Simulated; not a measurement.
**GaAs: one crystal by all-electron and frozen-core methods, part 1 of 2**

The same cell of GaAs is computed with all-electron LAPW, frozen-core PAW and datasets made for this crystal, to set the results side by side.

Computed with an electronic-structure code (DFT LDA, scalar-relativistic, unless a step's input says otherwise).

**What was measured.**

“Evidence of valence band perturbations in GaAsN/GaAs(001): A combined variable-angle spectroscopic ellipsometry and modulated photoreflectance investigation”, 2008, arxiv:0805.2212 reports, for a bulk crystal of GaAs at 300 K: band gap 1.412 ± 0.01 eV (direct); band gap 1.418 ± 0.005 eV (direct).

The runs below are set against these values where they give the same quantity.

## 1. The system as given

The structure is cubic, space group F-43m (No. 216). Conventional cell: a = 5.654 Å, b = 5.654 Å, c = 5.654 Å, α = 90.00°, β = 90.00°, γ = 90.00°. Ga (site symmetry -43m) is surrounded by 4 As at 2.45 Å. Around As (site symmetry -43m) lie 4 Ga at 2.45 Å.

As a file:

```cif
data_structure
_symmetry_space_group_name_H-M 'P 1'
_symmetry_Int_Tables_number 1
_cell_length_a 3.9978
_cell_length_b 3.9978
_cell_length_c 3.9978
_cell_angle_alpha 60.000
_cell_angle_beta 60.000
_cell_angle_gamma 60.000
_cell_volume 45.18
loop_
_atom_site_label
_atom_site_type_symbol
_atom_site_fract_x
_atom_site_fract_y
_atom_site_fract_z
_atom_site_occupancy
Ga1 Ga 0.00000 0.00000 0.00000 1
As1 As 0.75000 0.75000 0.75000 1
```

The cell is a deposited one (Crystallography Open Database entry 9008845); the temperature and pressure of the measurement aren't taken into account, and nothing was relaxed.

Atoms are numbered in the order of the input: Ga1, As2.

## 2. All-electron LAPW

Contents of input.yaml:

```yaml
crystal:
  lattice:
    - [0.0, 2.82685, 2.82685]
    - [2.82685, 0.0, 2.82685]
    - [2.82685, 2.82685, 0.0]
  atoms:
    - { symbol: Ga, position: [0.0, 0.0, 0.0] }
    - { symbol: As, position: [0.75, 0.75, 0.75] }
kpoints:
  mp_grid: { grid: [10, 10, 10] }
  band_path:
    path:
      - [0.0, 0.0, 0.0]
      - [-0.5, -0.5, 0.0]
      - [-0.375, -0.375, 0.25]
      - [-0.375, 0.0, 0.375]
      - [0.0, 0.0, 0.0]
      - [0.0, 0.0, 0.5]
      - [-0.5, -0.25, 0.25]
      - [-0.5, -0.5, 0.0]
    npoints: 14
scf:
  occupations: { method: fermi_dirac, width: 0.08 }
hamiltonian:
  xc: lda
  pseudopotentials: { kind: all_electron, lapw: { basis_error: 0.001 } }
output:
  forces: true
  stress: true
  eigenvalues: true
  populations: true
  dos: { projected: true, de: 0.2, e_range: [-14, 8] }
```

Started as:

```
$ dft run input.yaml --threads 1 --pin off --max-ram 3072MiB --backend cpu --events-out ev --progress --plain --runs-dir out
```

The program printed:

```text
Ga: projections on atomic orbitals take those of the free atom 1s2 2s2 2p6 3s2 3p6 3d10 4s2 4p1, of charge +0.00 (hamiltonian.pseudopotentials.projection_atoms)
As: projections on atomic orbitals take those of the free atom 1s2 2s2 2p6 3s2 3p6 3d10 4s2 4p3, of charge +0.00 (hamiltonian.pseudopotentials.projection_atoms)
LAPW: plane waves up to 9.114 Å⁻¹, error target 1.0e-3 eV per atom; small_component_spin mean_spin; Ga in spheres of 1.234 Å, 21 of its electrons in bands, Dirac shells []; As in spheres of 1.214 Å, 23 of its electrons in bands, Dirac shells []
Engine: dft
Pseudopotentials: kind: all_electron
Pseudopotential: Ga, LAPW, valence charge 21, Koelling and Harmon's equation, gaussian nucleus
Pseudopotential: As, LAPW, valence charge 23, Koelling and Harmon's equation, gaussian nucleus
Functional definition: SPW92
  exchange = slater_x
  correlation = pw_c
Crystal: 2 atoms, lattice volume = 45.179 Å³
Basis set: ecut = 316.4993263487275 eV, 561 PW (Γ), exchange–correlation at level 2
Bands: 27, of which v1, the nominal top of the filled ones, is band 22 counted from 1 (21 counted from 0)
Symmetry: 24 space group operations
Space group: F-43m (ITA 216), of the structure as read, at distance tolerance 3.6e-5 Å
k-points: 47 of 1000 (time reversal used)
Non-local potential: Ga, projectors of the file, none
Non-local potential: As, projectors of the file, none
Initial density: superposition of atomic densities (chi_scale 0.1, normalization cell, long waves kept (reshape's long-wave potential 0.00 eV rms))
Initial wavefunctions: plane waves of lowest kinetic energy (no species holds an atomic orbital)
Functional: x = slater, c = lda
iter 1 solved again at ethr=1.24e-3 eV; its pass at ethr=1.00e-1 eV (dr2=5.45e-1 eV) is discarded
SCF iter   1: F=—  HF=-114266.348694 eV  |F-HF|=—  |Δ(HF+E_count)|=         —  Δρ=3.01e-2  dr2=5.46e-1  ethr=1.24e-3  ⟨swp⟩=2.0  Hψ=7827  notcnv=0
preconditioner: auto → none  [insulator: Δε(μ)=0.547 eV  Ē_g=15.943 eV  σ=0.080 eV  W_gap=0.90  n_scr=14 (ndim 8)  ℏωp=23.4 eV  f_vac=0.115  D(μ)=0.00/eV (n_scr^D=0)  ε∞_Penn≈3.2]
SCF iter   2: F=—  HF=-114266.166456 eV  |F-HF|=—  |Δ(HF+E_count)|=   1.82e-1  Δρ=1.15e-2  dr2=5.67e-2  ethr=1.24e-3  ⟨swp⟩=2.1  Hψ=3765  notcnv=0
SCF iter   3: F=—  HF=-114266.142421 eV  |F-HF|=—  |Δ(HF+E_count)|=   2.40e-2  Δρ=4.99e-3  dr2=1.03e-2  ethr=1.29e-4  ⟨swp⟩=2.0  Hψ=3631  notcnv=0
iter 4 solved again at ethr=6.58e-7 eV; its pass at ethr=2.34e-5 eV (dr2=2.90e-4 eV) is discarded
SCF iter   4: F=—  HF=-114266.135405 eV  |F-HF|=—  |Δ(HF+E_count)|=         —  Δρ=9.58e-4  dr2=2.88e-4  ethr=6.58e-7  ⟨swp⟩=2.0  Hψ=6116  notcnv=0
the basis was enlarged: its passes take 30.7 KiB over the memory plan, 1 of 1 planned eigensolver slots
SCF iter   5: F=—  HF=-114266.135173 eV  |F-HF|=—  |Δ(HF+E_count)|=   2.32e-4  Δρ=1.81e-4  dr2=8.61e-6  ethr=6.55e-7  ⟨swp⟩=2.0  Hψ=3528  notcnv=0
SCF iter   6: F=—  HF=-114266.135169 eV  |F-HF|=—  |Δ(HF+E_count)|=   3.71e-6  Δρ=4.89e-5  dr2=7.86e-7  ethr=1.96e-8  ⟨swp⟩=3.0  Hψ=3623  notcnv=0
SCF iter   7: F=-114266.135168 eV  HF=-114266.135168 eV  |F-HF|=1.47e-9  |Δ(HF+E_count)|=   5.89e-7  Δρ=7.50e-6  dr2=1.83e-8  ethr=1.79e-9  ⟨swp⟩=2.2  Hψ=3538  notcnv=0
SCF 1 converged in 7 iterations: F = -114266.135168 eV  dr2 = 1.83e-8
NSCF: frozen V_eff on 99 k-points
SCF converged after 7 iterations
Free energy (F): -114266.135168 eV
Harris-Foulkes:  -114266.135168 eV  (|F-HF|=1.47e-9)
Internal energy: -114266.134766 eV  (E = F + TS)
E sigma→0 (E₀):  -114266.134967 eV
Entropy (-TS):   -0.000402 eV (-0.201 meV/atom)
Fermi energy:    9.280093 eV
--- Per-component energies (eV) ---
  E_band       = -2129.000684
  E_kinetic    = 116630.596965
  E_xc         = -4180.933467
  E_electrostatic = -226715.798264  (all electrons and nuclei)
  E_smearing   = -0.000402  (= −TS)
  E_closure    = 0.000000  (closes the sum)
  E_atoms      = -114256.505973  (free atoms, spherical and without spin; not in F)
  Σ components = -114266.135168   (vs F -114266.135168, Δ=0.00e0)
  Basis errors (estimates in eV, not in F): energy 4.4e-4 per atom: plane waves 4.0e-4 (2.3e-4 summed), levels above the bands 3.1e-47, relativity 3.8e-9, radial functions 3.8e-5, core shells 2.0e-10; eigenvalues (radial functions only) 8.7e-7; not estimated: angular momenta, meshes, grids; target (lapw.basis_error) 1.0e-3; muffin-tin radii Ga 1.234 Å, As 1.214 Å
--- Forces (eV/Å), atoms counted from 1 ---
  atom   1  Ga     0.00000000    -0.00000000     0.00000000
  atom   2  As    -0.00000000     0.00000000     0.00000000
  max |Σ_I F_I| component: 1.16e-17 eV/Å
--- Stress (GPa, compression-positive) ---
       -1.838313      -0.000000      -0.000000
       -0.000000      -1.838313       0.000000
       -0.000000       0.000000      -1.838313
  P = ⅓ Tr σ = -1.8383 GPa (-18.383 kbar)
--- Band table (eV; the first three rows and the last of 47) ---
  k-point 0: bands = ["-174.7460", "-133.7124", "-118.6618", "-118.6618", "-118.6618", "-84.9344", "-84.9344", "-84.9344", "-26.2281", "-26.2281", "-26.2281", "-26.2179", "-26.2179", "-5.8345", "-5.8345", "-5.8345", "-5.7562", "-5.7562", "-3.7379", "9.0470", "9.0470", "9.0470", "9.3292", "12.7349", "12.7349", "12.7349", "16.3933"]
  k-point 1: bands = ["-174.7460", "-133.7124", "-118.6618", "-118.6618", "-118.6618", "-84.9344", "-84.9344", "-84.9344", "-26.2281", "-26.2280", "-26.2280", "-26.2179", "-26.2179", "-5.8434", "-5.8321", "-5.8321", "-5.7564", "-5.7564", "-3.6206", "7.4578", "8.8873", "8.8873", "10.3709", "12.9603", "12.9705", "12.9705", "17.0609"]
  k-point 2: bands = ["-174.7460", "-133.7124", "-118.6618", "-118.6618", "-118.6618", "-84.9344", "-84.9344", "-84.9344", "-26.2280", "-26.2278", "-26.2278", "-26.2179", "-26.2179", "-5.8651", "-5.8264", "-5.8264", "-5.7564", "-5.7564", "-3.2840", "5.6815", "8.5437", "8.5437", "10.4816", "13.4305", "13.4305", "14.0844", "17.9262"]
  k-point 46: bands = ["-174.7460", "-133.7124", "-118.6618", "-118.6618", "-118.6618", "-84.9344", "-84.9344", "-84.9344", "-26.2281", "-26.2272", "-26.2264", "-26.2181", "-26.2173", "-5.9346", "-5.8016", "-5.7903", "-5.7687", "-5.7514", "-1.1945", "2.3380", "5.5653", "5.7367", "12.8712", "13.0006", "15.2534", "15.6540", "19.9578"]
--- Löwdin populations: 2 sites ---
  site symbol       q [e]
     0     Ga     30.9757
     1     As     32.9857
  spilling = 0.000603 (of n_electrons = 64.000000)
```

Run time: 19 s. Hardware: 1 thread of Intel Xeon 6975P-C (Granite Rapids), shared host; peak memory 0.38 GiB.

This run gives: pressure -1.84 GPa; gap 0.28 eV, direct at Γ.

At the corners of the path (eV, zero at the valence-band top):

```csv
point,band 19,band 20,band 21,band 22,band 23,band 24,band 25
Γ,-12.78,0.00,0.00,0.00,0.28,3.69,3.69
X,-10.29,-6.87,-2.68,-2.68,1.35,1.56,10.04
U,-10.33,-6.69,-3.88,-2.26,1.86,4.55,7.82
K,-10.33,-6.69,-3.88,-2.26,1.86,4.55,7.82
Γ,-12.78,0.00,0.00,0.00,0.28,3.69,3.69
L,-11.03,-6.69,-1.14,-1.14,0.85,4.60,4.60
W,-10.24,-6.69,-3.55,-3.36,4.53,4.64,5.30
X,-10.29,-6.87,-2.68,-2.68,1.35,1.56,10.04
```

States per cell in windows of 1 eV (zero at the valence-band top; grid of 0.20 eV, so sharp peaks spill over the borders):

```csv
from,to,total,As 4p,Ga 4p,Ga 4s,As 4s
-10,-9,0.00,0.00,0.00,0.00,0.00
-9,-8,0.00,0.00,0.00,0.00,0.00
-8,-7,0.00,0.00,0.00,0.00,0.00
-7,-6,1.11,0.49,0.08,0.48,0.05
-6,-5,0.49,0.21,0.04,0.17,0.05
-5,-4,0.22,0.10,0.02,0.07,0.03
-4,-3,0.96,0.55,0.32,0.05,0.03
-3,-2,1.46,0.89,0.48,0.05,0.02
-2,-1,1.35,0.91,0.39,0.03,0.01
-1,0,0.42,0.31,0.09,0.00,0.00
0,1,0.00,0.00,0.00,0.00,0.00
1,2,0.37,0.08,0.12,0.09,0.06
2,3,1.54,0.43,0.45,0.35,0.17
3,4,0.79,0.20,0.30,0.11,0.07
4,5,1.50,0.35,0.77,0.09,0.06
```

## 3. Frozen-core PAW

Edit input.yaml of step 2 so:

```diff
@@ -25,3 +25,3 @@
   xc: lda
-  pseudopotentials: { kind: all_electron, lapw: { basis_error: 0.001 } }
+  pseudopotentials: { kind: paw }
 output:
@@ -30,3 +30,9 @@
   eigenvalues: true
+  efg: { contact_densities: true }
   populations: true
+  bader: true
   dos: { projected: true, de: 0.2, e_range: [-14, 8] }
+  write_density: true
+  write_potential: true
+  elf: true
+  volumetric_format: npy
```

Started as:

```
$ dft run input.yaml --threads 1 --pin off --max-ram 3072MiB --backend cpu --events-out ev --progress --plain --runs-dir out
```

The program printed:

```text
[... 1 set-up line as earlier in the session ...]
Pseudopotentials: kind: paw
Pseudopotential: Ga, paw, valence charge 13, recommended cutoff 420 eV (normal)
Pseudopotential: As, paw, valence charge 15, recommended cutoff 420 eV (normal)
[... 3 set-up lines as earlier in the session ...]
Crystal: 2 atoms, lattice volume = 45.179 Å³
Basis set: ecut = 420 eV, 893 PW (Γ)
Bands: 18, of which v1, the nominal top of the filled ones, is band 14 counted from 1 (13 counted from 0)
[... 2 set-up lines as earlier in the session ...]
k-points: 47 of 1000 (time reversal used)
Non-local potential: Ga, projectors of the file, l = 0: 2, l = 1: 2, l = 2: 3, l = 3: 1
Non-local potential: As, projectors of the file, l = 0: 2, l = 1: 2, l = 2: 3, l = 3: 1
PAW form: soft (Blöchl's): semilocal exchange-correlation on the pseudo side does not see the compensation charge
PAW frozen core: Ga, regenerated for the run's functional, and the local potential with it (the file was generated under x = pbe(κ = 0.804, μ = 0.2195149727645171), c = pbe(β = 0.06672455060314922))
PAW frozen core: As, regenerated for the run's functional, and the local potential with it (the file was generated under x = pbe(κ = 0.804, μ = 0.2195149727645171), c = pbe(β = 0.06672455060314922))
PAW one-centre angular grid: Ga, 590 points (default); XC on 64 Gauss nodes
PAW one-centre angular grid: As, 590 points (default); XC on 64 Gauss nodes
Initial density: superposition of atomic densities (neutral atoms: chi_scale 0, normalization atom), corrected by the library's trained network
Initial wavefunctions: pseudopotential atomic-orbital guess
[... 1 set-up line as earlier in the session ...]
SCF iter   1: F=—  HF=-8481.292717 eV  |F-HF|=—  |Δ(HF+E_count)|=         —  Δρ=5.21e-3  dr2=8.28e-3  ethr=1.77e-3  ⟨swp⟩=5.5  Hψ=4034  notcnv=0
preconditioner: auto → none  [insulator: Δε(μ)=0.256 eV  Ē_g=15.465 eV  σ=0.080 eV  W_gap=0.55  n_scr=14 (ndim 8)  ℏωp=23.4 eV  f_vac=0.086  D(μ)=0.02/eV (n_scr^D=0)  ε∞_Penn≈3.3]
SCF iter   2: F=—  HF=-8481.289555 eV  |F-HF|=—  |Δ(HF+E_count)|=   3.16e-3  Δρ=2.58e-3  dr2=1.17e-3  ethr=2.96e-5  ⟨swp⟩=2.3  Hψ=1748  notcnv=0
SCF iter   3: F=—  HF=-8481.289470 eV  |F-HF|=—  |Δ(HF+E_count)|=   8.43e-5  Δρ=7.39e-4  dr2=2.12e-4  ethr=4.17e-6  ⟨swp⟩=2.0  Hψ=1259  notcnv=0
SCF iter   4: F=—  HF=-8481.289386 eV  |F-HF|=—  |Δ(HF+E_count)|=   8.44e-5  Δρ=2.66e-4  dr2=1.37e-5  ethr=7.58e-7  ⟨swp⟩=2.0  Hψ=1270  notcnv=0
SCF iter   5: F=—  HF=-8481.289381 eV  |F-HF|=—  |Δ(HF+E_count)|=   4.60e-6  Δρ=1.69e-5  dr2=9.01e-8  ethr=4.88e-8  ⟨swp⟩=2.0  Hψ=1092  notcnv=0
SCF iter   6: F=-8481.289381 eV  HF=-8481.289381 eV  |F-HF|=4.39e-9  |Δ(HF+E_count)|=   9.85e-9  Δρ=4.35e-6  dr2=4.40e-9  ethr=3.22e-10  ⟨swp⟩=5.3  Hψ=4955  notcnv=0
SCF 1 converged in 6 iterations: F = -8481.289381 eV  dr2 = 4.40e-9
NSCF: frozen V_eff on 99 k-points
SCF converged after 6 iterations
Free energy (F): -8481.289381 eV
Harris-Foulkes:  -8481.289381 eV  (|F-HF|=4.39e-9)
Internal energy: -8481.288982 eV  (E = F + TS)
E sigma→0 (E₀):  -8481.289182 eV
Entropy (-TS):   -0.000399 eV (-0.199 meV/atom)
Fermi energy:    8.103589 eV
--- Per-component energies (eV) ---
  E_band       = -323.827423
  E_kinetic    = 220.187438
  E_local      = -3926.955571  (includes V_loc(G=0)·N_el)
  E_nonlocal   = -238.600983
  E_hartree    = 1973.636395
  E_xc         = -147.911349
  E_vxc        = -138.376339  (∫ρ·V_xc dr)
  E_paw        = -3666.720690  (= ΣΔE_a)
  E_vpaw       = -187.357791  (= ΣTr[D̂ρ^β])
  E_aug_tail   = -0.000146  (compensation charges beyond the density's cutoff)
  E_ewald      = -2698.727786
  E_core_change = 3.803710  (= ΣΔE_core)
  E_smearing   = -0.000399  (= −TS)
  E_closure    = -0.000000  (closes the sum)
  Σ components = -8481.289381   (vs F -8481.289381, Δ=0.00e0)
--- Forces (eV/Å), atoms counted from 1 ---
  atom   1  Ga    -0.00000000    -0.00000000    -0.00000000
  atom   2  As     0.00000000     0.00000000     0.00000000
  max |Σ_I F_I| component: 2.04e-16 eV/Å
--- Stress (GPa, compression-positive) ---
       -1.868651       0.000000      -0.000000
        0.000000      -1.868651       0.000000
       -0.000000       0.000000      -1.868651
  P = ⅓ Tr σ = -1.8687 GPa (-18.687 kbar)
--- PAW observables at the nuclei: V_zz in 10²¹ V/m², potentials from the cell's mean, atoms counted from 1 ---
  atom   1  Ga V_zz =    -0.000000   η = 0.0000   by run symmetry: forbidden
            electrostatic potential = -4130.671801 V   contact ρ = 186470.632702 e/Å³
  atom   2  As V_zz =    -0.000000   η = 0.0000   by run symmetry: forbidden
            electrostatic potential = -4514.382437 V   contact ρ = 234348.896279 e/Å³
--- Band table (eV; the first three rows and the last of 47) ---
  k-point 0: bands = ["-27.4252", "-27.4252", "-27.4252", "-27.4151", "-27.4151", "-7.0280", "-7.0280", "-7.0280", "-6.9499", "-6.9499", "-4.9133", "7.8695", "7.8695", "7.8695", "8.1541", "11.5572", "11.5572", "11.5572"]
  k-point 1: bands = ["-27.4252", "-27.4251", "-27.4251", "-27.4151", "-27.4151", "-7.0368", "-7.0257", "-7.0257", "-6.9501", "-6.9501", "-4.7962", "6.2813", "7.7099", "7.7099", "9.1949", "11.7828", "11.7928", "11.7928"]
  k-point 2: bands = ["-27.4251", "-27.4249", "-27.4249", "-27.4151", "-27.4151", "-7.0583", "-7.0200", "-7.0200", "-6.9501", "-6.9501", "-4.4597", "4.5050", "7.3661", "7.3661", "9.3055", "12.2527", "12.2527", "12.9071"]
  k-point 46: bands = ["-27.4251", "-27.4243", "-27.4234", "-27.4153", "-27.4145", "-7.1275", "-6.9952", "-6.9839", "-6.9623", "-6.9451", "-2.3712", "1.1633", "4.3871", "4.5586", "11.6929", "11.8240", "14.0751", "14.4757"]
--- Löwdin populations: 2 sites ---
  site symbol       q [e]
     0     Ga     12.9683
     1     As     14.9917
  spilling = 0.001429 (of n_electrons = 28.000000)
--- Bader charges: 2 sites ---
  site symbol  charge [e]  shift [e]
     0     Ga      0.6105     0.0005
     1     As     -0.6105     0.0005
  estimated error of the sums over rays = 3.0e-4 e
```

It took 18 s on 1 thread of Intel Xeon 6975P-C (Granite Rapids), shared host; peak memory 0.46 GiB.

In short: pressure -1.87 GPa; gap 0.28 eV, direct at Γ.

```csv
atom,Bader charge (e),basin volume (Å³)
Ga1,+0.61,17.45
As2,-0.61,27.73
```

The fields are shown in the conventional cell of this run's space group, carried over from its grid by interpolation.

Density in a lattice plane of the grid's cell (edges 5.65 and 5.65 Å, at 0.000 of the third edge), which holds Ga.

Values in e/Å³, 12 rows by 12 columns:
```
 7.01  1.57  0.32  0.13  0.06  0.03  0.03  0.03  0.06  0.13  0.32  1.56
 0.42  0.32  0.21  0.15  0.10  0.06  0.05  0.06  0.10  0.15  0.22  0.32
 0.12  0.13  0.15  0.16  0.15  0.13  0.12  0.13  0.15  0.14  0.15  0.13
 0.05  0.06  0.10  0.15  0.21  0.32  0.42  0.32  0.22  0.15  0.10  0.06
 0.03  0.03  0.06  0.13  0.32  1.57  7.01  1.56  0.32  0.13  0.06  0.03
 0.02  0.03  0.05  0.12  0.42  7.01 52.22  7.01  0.42  0.12  0.05  0.03
 0.03  0.03  0.06  0.13  0.32  1.56  7.01  1.57  0.32  0.13  0.06  0.03
 0.05  0.06  0.10  0.15  0.22  0.32  0.42  0.32  0.21  0.15  0.10  0.06
 0.12  0.13  0.15  0.14  0.15  0.13  0.12  0.13  0.15  0.16  0.15  0.13
 0.42  0.32  0.22  0.15  0.10  0.06  0.05  0.06  0.10  0.15  0.21  0.32
 7.01  1.56  0.32  0.13  0.06  0.03  0.03  0.03  0.06  0.13  0.32  1.57
52.22  7.01  0.42  0.12  0.05  0.03  0.02  0.03  0.05  0.12  0.42  7.01
```
Columns run along the first of these edges and rows up along the second, over one cell in 12 and 12 even steps from the bottom left corner. Atoms in the plane (fractional): Ga at (0.00, 0.00), Ga at (0.50, 0.50).

ELF in the same plane.

Ten even steps from '0' (0.01) to '9' (0.51):
```
002456531000000013565420
234567653100001135676543
555689875321112357898655
556899987542224578999865
456799999765456789999765
224578999865556899987542
112357898655555689875321
000135676543234567653100
000013565420002456531000
000012455310901355421000
000013565420002456531000
001135676543234567653100
112357898655555689875321
224578999865556899987542
456789999765456799999765
556899987542224578999865
555689875321112357898655
234567653100000135676543
002456531000000013565420
901355421000000012455310
```
Columns run along the first of these edges and rows up along the second, over one cell in 24 and 20 even steps from the bottom left corner. Atoms in the plane (fractional): Ga at (0.00, 0.00), Ga at (0.50, 0.50).

Both are smooth fields of the valence electrons: close to the nuclei they are not physical.

Maxima of ELF outside the ion cores: 0.77 on the As–Ga line, 1.0 Å from As.

(Continued in part 2 of 2.)
